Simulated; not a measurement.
What does this script print? It uses an electronic-structure code, Python API.

Script `al2zns4_plan.py`:
```python
import dft as az

crystal = (
    az.Lattice.of((7.008062, -1.875705, 0.0), (7.008062, 1.875705, 0.0), (-2.873334, 0.0, 5.756372))
    .atom("Al", (0.763443, 0.763443, 0.431718))
    .atom("Al", (0.267244, 0.267244, 0.930391))
    .atom("Zn", (0.469989, 0.469989, 0.813805))
    .atom("S", (0.68515, 0.68515, 0.020376))
    .atom("S", (0.938559, 0.938559, 0.575495))
    .atom("S", (0.188875, 0.188875, 0.522603))
    .atom("S", (0.43674, 0.43674, 0.122278))
)

job = (
    crystal.calculation()
    .functional("pbesol", dispersion="d3bjatm")
    .basis(10 * az.Ha)
    .kpoints(mesh=(4, 4, 3))
    .occupations("Fixed")
)
session = job.session()
print("features:", ", ".join(session.active_features))
print("SCF threshold (eV):", session.dr2_threshold)
planned = session.plan(dry_run=True)
told = planned.describe()
for name in ("ecut_ev", "ecutrho_ev", "n_bands", "nominal_top_band", "n_pw_range", "fft_dense", "fft_smooth", "n_sym_ops", "cell_volume_ang3"):
    print(f"{name:18s} {told[name]}")
for notice in planned.prep()["deck_notices"]:
    print("resolved:", notice["kind"])
```

```console
$ python al2zns4_plan.py
DeckWarning: basis.ecutwfc = 272.11386245988 eV is below the records' recommended 420 eV, and the density's cutoff is lower with it unless basis.ecutrho_ratio is high enough to keep the records' density cutoff: compare with a run at a higher cutoff
features: AnyPaw, Paw, PbeFamilyXc, PairwiseDispersion, StepOccupations
SCF threshold (eV): 1e-07
ecut_ev            272.11386245988
ecutrho_ev         1088.45544983952
n_bands            28
nominal_top_band   21
n_pw_range         [1518, 1560]
fft_dense          [40, 40, 36]
fft_smooth         [40, 40, 36]
n_sym_ops          2
cell_volume_ang3   151.3356753432282
resolved: cutoff_below_recommended
resolved: cutoff_auto_derived
resolved: fft_grid_basis_resolved
resolved: n_bands_auto_derived
resolved: mixing_algorithm_auto_resolved
resolved: check_enabled
```
(Warnings from the package without file and line.)

The structure comes from a database and needn't be a stable phase.

The run behind this (7 atoms in its input) took 0.6 s on one thread of Intel Xeon Platinum 8488C (Sapphire Rapids). The host was shared, so the time is rough. The program was a development build.
